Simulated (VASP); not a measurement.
# GaSb (P6_3mc) in VASP: further runs

The runs below take GaSb through single point, with PBEsol.

All numbers are computed with VASP 6.6.1; they aren't measurements. Logs are shortened: lines on timing, memory, paths and dates and some standing lists are left out, and cuts for length are marked.

### Step 1. Starting point

Symmetry: P6_3mc, No. 186, hexagonal system. The conventional cell has a = 4.321 Å, b = 4.321 Å, c = 7.133 Å, α = 90.00°, β = 90.00°, γ = 120.00°. Ga (site symmetry 3m) has 4 Sb at 2.65 to 2.66 Å as nearest neighbours. Around Sb (site symmetry 3m) lie 4 Ga at 2.65 to 2.66 Å.

Measurements of this composition are mostly on another form, of space group No. 216.

### Step 2. Single point, PBEsol

The input, INCAR:

```
PREC = Accurate
ENCUT = 520
EDIFF = 1E-6
ISMEAR = 1
SIGMA = 0.01
LREAL = False
LASPH = True
NELM = 100
ALGO = Normal
ISIF = 2
LWAVE = False
LCHARG = False
GGA = PS
NBANDS = 26
```

The input, KPOINTS:

```
regular mesh
0
Gamma
  5 5 3
```

The input, POSCAR:

```
GaSb
1.0
    4.3205190200      0.0000000000      0.0000000000
   -2.1602595100      3.7416792300      0.0000000000
    0.0000000000      0.0000000000      7.1329654700
Ga Sb
2 2
Direct
    0.6666666667      0.3333333333      0.5006830800
    0.3333333333      0.6666666667      0.0006831000
    0.6666666667      0.3333333333      0.8742169200
    0.3333333333      0.6666666667      0.3742169200
```

Potentials or basis: VASP PAW PBE potentials, release 64 (Ga_d, Sb).

Run with:

```sh
$ cat potpaw_PBE.64/Ga_d/POTCAR potpaw_PBE.64/Sb/POTCAR > POTCAR
$ mpirun -np 1 vasp_std > vasp.out
```

OUTCAR:

```text
PREC = Accurate
   ENCUT = 520
   EDIFF = 1E-6
   ISMEAR = 1
   LREAL = False
   LASPH = True
   NELM = 100
   ISIF = 2
   GGA = PS

 ion  position               nearest neighbor table
   1  0.667  0.333  0.501-   4 2.65   4 2.65   4 2.65   3 2.66
   2  0.333  0.667  0.001-   3 2.65   3 2.65   3 2.65   4 2.66
   3  0.667  0.333  0.874-   2 2.65   2 2.65   2 2.65   1 2.66
   4  0.333  0.667  0.374-   1 2.65   1 2.65   1 2.65   2 2.66

  LATTYP: Found a hexagonal cell.
 ALAT       =     4.3205190200
 C/A-ratio  =     1.6509510633

  Lattice vectors:

 A1 = (   4.3205190200,   0.0000000000,   0.0000000000)
 A2 = (  -2.1602595100,   3.7416792300,   0.0000000000)
 A3 = (   0.0000000000,   0.0000000000,   7.1329654700)

Analysis of symmetry for initial positions (statically):
=====================================================================
 Subroutine PRICEL returns:
 Original cell was already a primitive cell.

 Routine SETGRP: Setting up the symmetry group for a
 hexagonal supercell.

 Subroutine GETGRP returns: Found 12 space group operations
 (whereof  6 operations were pure point group operations)
 out of a pool of 24 trial point group operations.

The static configuration has the point symmetry C_3v.
 The point group associated with its full space group is C_6v.

Analysis of symmetry for dynamics (positions and initial velocities):
=====================================================================
 Subroutine PRICEL returns:
 Original cell was already a primitive cell.

 Routine SETGRP: Setting up the symmetry group for a
 hexagonal supercell.

 Subroutine GETGRP returns: Found 12 space group operations
 (whereof  6 operations were pure point group operations)
 out of a pool of 24 trial point group operations.

The dynamic configuration has the point symmetry C_3v.
 The point group associated with its full space group is C_6v.

 Subroutine INISYM returns: Found 12 space group operations
 (whereof  6 operations are pure point group operations),
 and found     1 'primitive' translations

----------------------------------------------------------------------------------------

                                     Primitive cell

  volume of cell :     115.3115

  direct lattice vectors                    reciprocal lattice vectors
     4.320519020  0.000000000  0.000000000     0.231453674  0.133629841  0.000000000
    -2.160259510  3.741679230  0.000000000     0.000000000  0.267259682  0.000000000
     0.000000000  0.000000000  7.132965470     0.000000000  0.000000000  0.140194146

  length of vectors
     4.320519020  4.320519021  7.132965470     0.267259682  0.267259682  0.140194146

  position of ions in fractional coordinates (direct lattice)
     0.666666667  0.333333333  0.500683080
     0.333333333  0.666666667  0.000683100
     0.666666667  0.333333333  0.874216920
     0.333333333  0.666666667  0.374216920

  ion indices of the primitive-cell ions
   primitive index   ion index
                 1           1
                 2           2
                 3           3
                 4           4

----------------------------------------------------------------------------------------

 KPOINTS: regular mesh

Automatic generation of k-mesh.
 Grid dimensions read from file:
 generate k-points for:    5    5    3

 Generating k-lattice:

  Cartesian coordinates                     Fractional coordinates (reciprocal lattice)
     0.046290735  0.026725968  0.000000000     0.200000000 -0.000000000  0.000000000
     0.000000000  0.053451936  0.000000000     0.000000000  0.200000000  0.000000000
     0.000000000  0.000000000  0.046731382     0.000000000  0.000000000  0.333333333

  Length of vectors
     0.053451936  0.053451936  0.046731382

  Shift w.r.t. Gamma in fractional coordinates (k-lattice)
     0.000000000  0.000000000  0.000000000

 Subroutine IBZKPT returns following result:
 ===========================================

 Found     10 irreducible k-points:

 Following reciprocal coordinates:
            Coordinates               Weight
  0.000000  0.000000  0.000000      1.000000
  0.200000 -0.000000  0.000000      6.000000
  0.400000 -0.000000  0.000000      6.000000
  0.200000  0.200000  0.000000      6.000000
  0.400000  0.200000  0.000000      6.000000
  0.000000  0.000000  0.333333      2.000000
  0.200000 -0.000000  0.333333     12.000000
  0.400000 -0.000000  0.333333     12.000000
  0.200000  0.200000  0.333333     12.000000
  0.400000  0.200000  0.333333     12.000000
   k-points           NKPTS =     10   k-points in BZ     NKDIM =     10   number of bands    NBANDS=     26
   number of dos      NEDOS =    301   number of ions     NIONS =      4
   total plane-waves  NPLWV =  55296
   dimension x,y,z NGX =    32 NGY =   32 NGZ =   54
   dimension x,y,z NGXF=    64 NGYF=   64 NGZF=  108
   ions per type =               2   2
   NGX,Y,Z   is equivalent  to a cutoff of  12.31, 12.31, 12.59 a.u.
   NGXF,Y,Z  is equivalent  to a cutoff of  24.63, 24.63, 25.17 a.u.
 SYSTEM =  unknown system
   PREC   = accura    normal or accurate (medium, high low for compatibility)
   ISTART =      0    job   : 0-new  1-cont  2-samecut
   ICHARG =      2    charge: 1-file 2-atom 10-const
   ISPIN  =      1    spin polarized calculation?
   LNONCOLLINEAR =      F non collinear calculations
   LSORBIT =      F    spin-orbit coupling
   LASPH  =      T    aspherical Exc in radial PAW
   ENCUT  =  520.0 eV  38.22 Ry    6.18 a.u.   8.03  8.03 13.26*2*pi/ulx,y,z
   NELM   =    100;   NELMIN=  2; NELMDL= -5     # of ELM steps
   EDIFF  = 0.1E-05   stopping-criterion for ELM
   LREAL  =      F    real-space projection
   EDIFFG = 0.1E-04   stopping-criterion for IOM
   NSW    =      0    number of steps for IOM
   IBRION =     -1    ionic relax: 0-MD 1-quasi-New 2-CG
   NFREE  =      0    steps in history (QN), initial steepest desc. (CG)
   ISIF   =      2    stress and relaxation
   ISYM   =      2    0-nonsym 1-usesym 2-fastsym
   POTIM  = 0.5000    time-step for ionic-motion
   TEBEG  =    0.0;   TEEND  =   0.0 temperature during run
   PSTRESS=    0.0 pullay stress
   NELECT =      36.0000    total number of electrons
   NUPDOWN=      -1.0000    fix difference up-down
   EMIN   =  10.00;   EMAX   =-10.00  energy-range for DOS
   EFERMI =   0.00;   METHOD = LEGACY
   ISMEAR =     1;   SIGMA  =   0.01  broadening in eV -4-tet -1-fermi 0-gaus
   EFERMI_NEDOS =   21; number of points for ismear=-14 and -15
   IALGO  =     38    algorithm
   IMIX   =      4    mixing-type and parameters
     AMIX     =   0.40;   BMIX     =  1.00
     AMIX_MAG =   1.60;   BMIX_MAG =  1.00
  volume/ion in A,a.u.               =      28.83       194.54
  Fermi-wavevector in a.u.,A,eV,Ry     =   1.110584  2.098700 16.781387  1.233397
  Thomas-Fermi vector in A             =   2.247137
   LORBIT       =      0    0 simple, 1 ext, 2 COOP (PROOUT), +10 PAW based schemes
   GGA     = PS    functional components
   LHFCALC =     F    Hartree Fock is set to
   AEXX    =    0.0000 exact exchange contribution
   IVDW    =     0    specifies the selected vdW correction
   LEPSILON=     F    determine dielectric tensor
   LRPA    =     F    only Hartree local field effects (RPA)
 non-spin polarized calculation
 Methfessel and Paxton  Order N= 1 SIGMA  =   0.01
  energy-cutoff  :      520.00
  volume of cell :      115.31
 maximum number of plane-waves:      3120
   NGX = 17   NGY = 17   NGZ = 27

 number of electron      36.0000004 magnetization

 Free energy of the ion-electron system (eV)
  ---------------------------------------------------
  ext. energy  EPLUGINS =         0.00000000
  ---------------------------------------------------
  free energy    TOTEN  =       -16.17309427 eV

  energy without entropy =      -16.17301904  energy(sigma->0) =      -16.17306919

 E-fermi :   4.7807     XC(G=0):  -9.2233

 val. band max:        4.7807300390   @ k =   0.0000   0.0000   0.0000
 cond. band min:       4.7807316084   @ k =   0.0000   0.0000   0.0000
 fundamental gap:      0.0000015695
 Fermi energy:         4.7807308237

 k-point     1 :       0.0000    0.0000    0.0000
  band No.  band energies     occupation
      1     -10.3500      2.00000
      2     -10.3233      2.00000
      3     -10.3200      2.00000
      4     -10.3200      2.00000
      5     -10.3122      2.00000
      6     -10.3122      2.00000
[... 18 lines left out ...]
     25       9.1086      0.00000
     26      10.1567      0.00000

 k-point     2 :       0.2000   -0.0000    0.0000
  band No.  band energies     occupation
      1     -10.3559      2.00000
      2     -10.3309      2.00000
      3     -10.3190      2.00000
      4     -10.3162      2.00000
      5     -10.3074      2.00000
      6     -10.3074      2.00000
[... 18 lines left out ...]
     25       9.9609      0.00000
     26      10.4152      0.00000

 k-point     3 :       0.4000   -0.0000    0.0000
  band No.  band energies     occupation
      1     -10.3642      2.00000
      2     -10.3481      2.00000
      3     -10.3130      2.00000
      4     -10.3114      2.00000
      5     -10.3003      2.00000
      6     -10.3001      2.00000
[... 18 lines left out ...]
     25      11.1754      0.00000
     26      12.0953      0.00000

 k-point     4 :       0.2000    0.2000    0.0000
  band No.  band energies     occupation
      1     -10.3612      2.00000
      2     -10.3445      2.00000
      3     -10.3133      2.00000
      4     -10.3129      2.00000
      5     -10.3027      2.00000
      6     -10.3021      2.00000
[... 18 lines left out ...]
     25      10.0050      0.00000
     26      11.3623      0.00000
[... 90 lines left out ...]
      1     -10.3599      2.00000
      2     -10.3518      2.00000
      3     -10.3107      2.00000
      4     -10.3085      2.00000
      5     -10.3042      2.00000
      6     -10.3029      2.00000
[... 18 lines left out ...]
     25      11.4232      0.00000
     26      12.3506      0.00000

 k-point     9 :       0.2000    0.2000    0.3333
  band No.  band energies     occupation
      1     -10.3568      2.00000
      2     -10.3483      2.00000
      3     -10.3113      2.00000
      4     -10.3106      2.00000
      5     -10.3055      2.00000
      6     -10.3045      2.00000
[... 18 lines left out ...]
     25       9.7832      0.00000
     26      11.0505      0.00000

 k-point    10 :       0.4000    0.2000    0.3333
  band No.  band energies     occupation
      1     -10.3595      2.00000
      2     -10.3552      2.00000
      3     -10.3090      2.00000
      4     -10.3075      2.00000
      5     -10.3041      2.00000
      6     -10.3024      2.00000
[... 18 lines left out ...]
     25      11.1066      0.00000
     26      12.0888      0.00000

------------------------ aborting loop because EDIFF is reached ----------------------------------------

  FORCE on cell =-STRESS in cart. coord.  units (eV):
  Direction    XX          YY          ZZ          XY          YZ          ZX
  --------------------------------------------------------------------------------------
  -------------------------------------------------------------------------------------
  Total       -0.1102350     -0.1102350     -0.3376427      0.0000000      0.0000000      0.0000000
  in kB       -1.5316430     -1.5316430     -4.6913234      0.0000000      0.0000000      0.0000000
  external PRESSURE =      -2.5848698 kB  Pullay stress =       0.0000000 kB

 VOLUME and BASIS-vectors are now :
 -----------------------------------------------------------------------------
  energy-cutoff  :      520.00
  volume of cell :      115.31
      direct lattice vectors                 reciprocal lattice vectors
     4.320519020  0.000000000  0.000000000     0.231453674  0.133629841  0.000000000
    -2.160259510  3.741679230  0.000000000     0.000000000  0.267259682  0.000000000
     0.000000000  0.000000000  7.132965470     0.000000000  0.000000000  0.140194146

 POSITION                                       TOTAL-FORCE (eV/Angst)
 -----------------------------------------------------------------------------------
      2.16026      1.24723      3.57136        -0.000000     -0.000000      0.014936
     -0.00000      2.49445      0.00487         0.000000      0.000000      0.014936
      2.16026      1.24723      6.23576         0.000000     -0.000000     -0.014936
     -0.00000      2.49445      2.66928        -0.000000     -0.000000     -0.014936
 -----------------------------------------------------------------------------------
    total drift:                               -0.000000     -0.000000      0.001819

  FREE ENERGIE OF THE ION-ELECTRON SYSTEM (eV)
  ---------------------------------------------------
  free  energy   TOTEN  =       -16.1730942663 eV

  energy  without entropy=      -16.1730190410  energy(sigma->0) =      -16.17306919
```

Wall time 17 s (1 thread of AMD EPYC 9R45 (Zen 5), shared host); peak memory 0.19 GiB.

What came out:

- Free energy: -16.1731 eV
- Pressure: -0.3 GPa
- Largest force: 0.015 eV/Å
- Band gap on the k mesh: none (metal or under the smearing width)

Forces in eV/Å, atoms in the order of the input:
```
Ga   0.000  0.000  0.015
Ga   0.000  0.000  0.015
Sb   0.000  0.000 -0.015
Sb   0.000  0.000 -0.015
```

Caveat: the PAW data sets were made with another functional, which shifts forces and pressure a little; this crystal is a semiconductor, whose small gap the functional closes, so the metal is an error of the method. The run has no spin-orbit coupling, so splittings on Sb are missing.

### Step 3. Single point, PBEsol, non-collinear spin, zero start, spin-orbit coupling

The input, INCAR:

```
PREC = Accurate ; ENCUT = 520
EDIFF = 1E-6 ; ISMEAR = 1
SIGMA = 0.00429 ; LREAL = F
LASPH = T ; NELM = 150
ALGO = Normal ; ISIF = 2
LWAVE = F ; LCHARG = T
LNONCOLLINEAR = T ; MAGMOM = 0 0 0 0 0 0 0 0 0 0 0 0
LORBIT = 11 ; LSORBIT = T
GGA_COMPAT = F ; LORBMOM = T
GGA = PS ; LVHAR = T
NBANDS = 50
```

The input, KPOINTS:

```
Automatic mesh
0
Gamma
  5 5 3
```

POSCAR is that of step 2.

Potentials or basis: VASP PAW PBE potentials, release 64 (Ga_d, Sb).

Run with:

```sh
$ cat potpaw_PBE.64/Ga_d/POTCAR potpaw_PBE.64/Sb/POTCAR > POTCAR
$ mpirun -np 1 vasp_ncl > vasp.out
```

Run time: 98 s. Hardware: 1 thread of AMD EPYC 9R45 (Zen 5), shared host; peak memory 0.47 GiB.

Results (log left out):

```
Free energy                                           : -16.3132 eV
Pressure                                              : -0.2 GPa
Largest force                                         : 0.033 eV/Å
Net moment                                            : 0.00 μB per cell
Valence electrons inside the program's atomic spheres : Ga 11.63; Sb 2.49
```

Forces on the atoms (eV/Å):
```
Ga   0.000  0.000 -0.033
Ga   0.000  0.000 -0.033
Sb   0.000  0.000  0.033
Sb   0.000  0.000  0.033
```

Stress tensor (GPa, compression positive):
```
 0.04  0.00  0.00
 0.00  0.04  0.00
 0.00  0.00 -0.68
```

Moments on the atoms (μB; x, y, z):
```
Ga  0.00 0.00 0.00
Ga  0.00 0.00 0.00
Sb  0.00 0.00 0.00
Sb  0.00 0.00 0.00
```

Caveat: the PAW data sets were made with another functional, which shifts forces and pressure a little.
